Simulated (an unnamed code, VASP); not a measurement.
# TlCl: VASP beside the unnamed code

INCAR

```
ALGO = Normal
EDIFF = 1E-7
ENCUT = 900
GGA = PE
ISIF = 2
ISMEAR = -1
LASPH = True
LCHARG = False
LREAL = False
LWAVE = False
NELM = 80
PREC = Accurate
SIGMA = 0.05
```

File KPOINTS:

```
k-points
0
Gamma
  7 7 7
```

POSCAR

```
TlCl
1.0
    0.0000000000      3.2195507644      3.2195507644
    3.2195507644      0.0000000000      3.2195507644
    3.2195507644      3.2195507644      0.0000000000
Tl Cl
1 1
Direct
    0.0000000000      0.0000000000      0.0000000000
    0.5000000000      0.5000000000      0.5000000000
```

The input KPOINTS_OPT:

```
path GXWKGLUWLK,UX
10
line-mode
reciprocal
 0.0000000000  0.0000000000  0.0000000000  G
 0.5000000000  0.0000000000  0.5000000000  X

 0.5000000000  0.0000000000  0.5000000000  X
 0.5000000000  0.2500000000  0.7500000000  W

 0.5000000000  0.2500000000  0.7500000000  W
 0.3750000000  0.3750000000  0.7500000000  K

 0.3750000000  0.3750000000  0.7500000000  K
 0.0000000000  0.0000000000  0.0000000000  G

 0.0000000000  0.0000000000  0.0000000000  G
 0.5000000000  0.5000000000  0.5000000000  L

 0.5000000000  0.5000000000  0.5000000000  L
 0.6250000000  0.2500000000  0.6250000000  U

 0.6250000000  0.2500000000  0.6250000000  U
 0.5000000000  0.2500000000  0.7500000000  W

 0.5000000000  0.2500000000  0.7500000000  W
 0.5000000000  0.5000000000  0.5000000000  L

 0.5000000000  0.5000000000  0.5000000000  L
 0.3750000000  0.3750000000  0.7500000000  K

 0.6250000000  0.2500000000  0.6250000000  U
 0.5000000000  0.0000000000  0.5000000000  X
```

The input input.yaml:

```yaml
crystal:
  lattice:
    - [0.0, 3.2195507644, 3.2195507644]
    - [3.2195507644, 0.0, 3.2195507644]
    - [3.2195507644, 3.2195507644, 0.0]
  atoms:
    - { symbol: Tl, position: [0.0, 0.0, 0.0] }
    - { symbol: Cl, position: [0.5, 0.5, 0.5] }
hamiltonian:
  xc: pbe
  pseudopotentials: { kind: paw }
kpoints:
  mp_grid: { grid: [7, 7, 7] }
  band_path:
    path:
      - [[0.0, 0.0, 0.0], [0.5, 0.0, 0.5], [0.5, 0.25, 0.75], [0.375, 0.375, 0.75], [0.0, 0.0, 0.0], [0.5, 0.5, 0.5], [0.625, 0.25, 0.625], [0.5, 0.25, 0.75], [0.5, 0.5, 0.5], [0.375, 0.375, 0.75]]
      - [[0.625, 0.25, 0.625], [0.5, 0.0, 0.5]]
    npoints: 14
scf:
  occupations: { method: fermi_dirac, width: 0.05 }
  n_extra_bands: 6
output:
  forces: true
  stress: true
  eigenvalues: true
  fatbands: false
  write_density: true
  write_potential: true
  elf: true
  volumetric_format: npy
```

The cell comes from a database or a generator and needn't be the stable form of this composition.

Alike in both runs: task band structure; functional PBE; k mesh 7 × 7 × 7; occupations fermi-dirac, width 0.05 eV; no spin polarisation.

|  | VASP | unnamed code |
| --- | --- | --- |
| version | VASP 6.6.1 | unnamed code |
| potentials or method | VASP PAW PBE potentials, release 64 (Tl_d, Cl) | unnamed-code PAW |
| plane-wave cutoff (eV) | 900 | 420 |
| valence electrons in the cell | 20 | 20 |

The unnamed code gave:

```
gap on the k mesh at the Fermi level (eV) : 2.72
least direct gap on the mesh (eV)         : 2.72
gap along the band path (eV)              : 2.42
pressure (GPa)                            : 0.9
```

Task: What did VASP give for the same quantities?

Result: gap on the k mesh at the Fermi level (eV): 2.72; least direct gap on the mesh (eV): 2.72; gap along the band path (eV): 2.43; pressure (GPa): 0.9.

Caveats: spin-orbit coupling is left out, which as a rule narrows the gap of such compounds by several tenths of an eV; the mesh misses the band edges, which the band path finds closer together (VASP); the k mesh misses the band edges, so the gap on the mesh is wider than the one along the path (unnamed code).

How long it took:

- unnamed code: 2.8 s of wall time on 2 threads of an Arm Neoverse V2, started by `dft run input.yaml --threads 2 --pin off --max-ram 5632MiB --backend cpu --events-out ev --progress --plain --runs-dir out`.

Each time is that of a single run on a host shared with other jobs, which can slow it. A time includes anything else that the run computed. The unnamed code was a development build.
